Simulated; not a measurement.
## CsH under changes of volume

One of the cells (32.401 Å³/atom); the others are scaled copies at fixed shape and fractional positions:

```
Cs H
1.0
     0.00000    3.18800    3.18800
     3.18800    0.00000    3.18800
     3.18800    3.18800    0.00000
Cs H
1 1
Cartesian
  0.0000 0.0000 0.0000
  3.1880 3.1880 3.1880
```

* Program: an electronic-structure code
* Functional: PBEsol
* Potentials or basis: all-electron LAPW, scalar-relativistic
* Cutoff: 99 eV (chosen from the basis error)
* Basis error allowed: 0.001 eV/atom
* k mesh: 7 × 7 × 7
* Occupations: fermi-dirac, width 0.05 eV
* Spin: no spin polarisation

```csv
volume (Å³/atom),energy over the lowest point (meV/atom),pressure (GPa),gap on the mesh (eV)
30.457,0.00,0.0,2.34
31.105,0.26,-0.2,2.36
31.753,1.32,-0.4,2.39
32.401,3.10,-0.5,2.41
33.049,?,?,?
33.697,8.56,-0.8,2.44
34.345,12.12,-0.9,2.46
```

Question: What does the run at 33.049 Å³/atom give?

Answer: Energy over the lowest point 5.53 meV/atom; pressure -0.7 GPa; gap on the mesh 2.43 eV.

Worked out: A Birch-Murnaghan fit of order 3 (a polynomial in V^(-2/3)) to the other rows has its minimum at 30.58 Å³/atom with B0 = V·E''(V) = 10.1 GPa and B' = 3.8. It gives 5.53 meV/atom at 33.049 Å³/atom, against the run's 5.53, and -dE/dV = -0.7 GPa, against -0.7. A straight line through the other rows of the gap, of slope 0.989 eV per unit of ln V (its deformation potential), gives 2.42 eV, against the run's 2.43.

Energies are extrapolated to zero smearing.

Caveats: spin-orbit coupling is left out, which moves the levels of the heavy elements; an odd mesh through Γ misses points on the zone boundary, where band edges often lie.

Run times: 7 timed runs behind this (PBEsol single point; inputs of 2 atoms) took 2.1 to 3.1 s of wall time each (median 2.4 s), on one thread of AMD EPYC 7R43 (Zen 3). Launch command: `dft run input.yaml --threads 1 --pin off --max-ram 3072MiB --backend cpu --events-out ev --progress --plain --runs-dir out`. The hosts were shared with other jobs. The program was a development build.
